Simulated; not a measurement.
MnSb:

```xyz
4
Lattice="4.1500 0.0000 0.0000 -2.0750 3.5940 0.0000 0.0000 0.0000 5.7800" Properties=species:S:1:pos:R:3 pbc="T T T"
Sb    2.0750    1.1980    4.3350
Sb    0.0000    2.3960    1.4450
Mn    0.0000    0.0000    2.8900
Mn    0.0000    0.0000    0.0000
```

* Program: an electronic-structure code
* Task: relaxation of cell and atoms
* Functional: RPBE
* Dispersion: D3(BJ)
* Potentials or basis: built-in PAW
* Cutoff: 420 eV (not typed: the program's choice for these potentials)
* k mesh: 7 × 7 × 5
* Occupations: fermi-dirac, width 0.05 eV
* Spin: collinear spin, ferromagnetic start
* Starting moments: [0.0, 0.0, 4.0, 4.0] μB

At the start: volume 21.55 Å³/atom.

**Question.** Where does the relaxation end?

**Answer.** It ends after 7 steps and the volume is 15.66 Å³/atom (-27.4 %); space group P6_3/mmc (No. 194, to 0.05 Å); moment 3.95 μB per cell.

Step by step:
```csv
step,energy change (eV),largest force (eV/Å),volume (Å³)
1,0.0000,0.0000,86.21
2,-1.1885,0.0000,74.99
3,-1.8388,0.0000,65.24
4,-1.8759,0.0000,62.45
5,-1.8781,0.0000,62.67
6,-1.8782,0.0000,62.62
7,-1.8684,0.0000,62.62
```

Final structure:
```cif
data_structure
_symmetry_space_group_name_H-M 'P 1'
_symmetry_Int_Tables_number 1
_cell_length_a 3.7668
_cell_length_b 3.7668
_cell_length_c 5.0962
_cell_angle_alpha 90.000
_cell_angle_beta 90.000
_cell_angle_gamma 120.000
_cell_volume 62.62
loop_
_atom_site_label
_atom_site_type_symbol
_atom_site_fract_x
_atom_site_fract_y
_atom_site_fract_z
_atom_site_occupancy
Sb1 Sb 0.66667 0.33333 0.75000 1
Sb2 Sb 0.33333 0.66667 0.25000 1
Mn1 Mn 0.00000 0.00000 0.50000 1
Mn2 Mn 0.00000 0.00000 0.00000 1
```

Caveat: the volume moved by over 15 %; the plane-wave basis is chosen anew once the cell has moved, so the energies of steps on either side of that aren't comparable; the volume moved by -27 % from the deposited cell, more than functionals usually miss; only a ferromagnetic start was run, and an antiferromagnetic order may lie lower in energy; the PAW data sets come from PBE, with cores solved anew for the run's functional, which leaves a small shift of forces and pressure.

Time and hardware: the RPBE+D3(BJ) cell relaxation behind this (4 atoms in its input) took 32 s of wall time on 2 threads of Intel Xeon Platinum 8581C (Emerald Rapids), with a peak memory of 0.55 GiB. Command: `dft run input.yaml --threads 2 --pin off --max-ram 5120MiB --backend cpu --events-out ev --progress --plain --runs-dir out`. The host was shared, and the program was a development build.
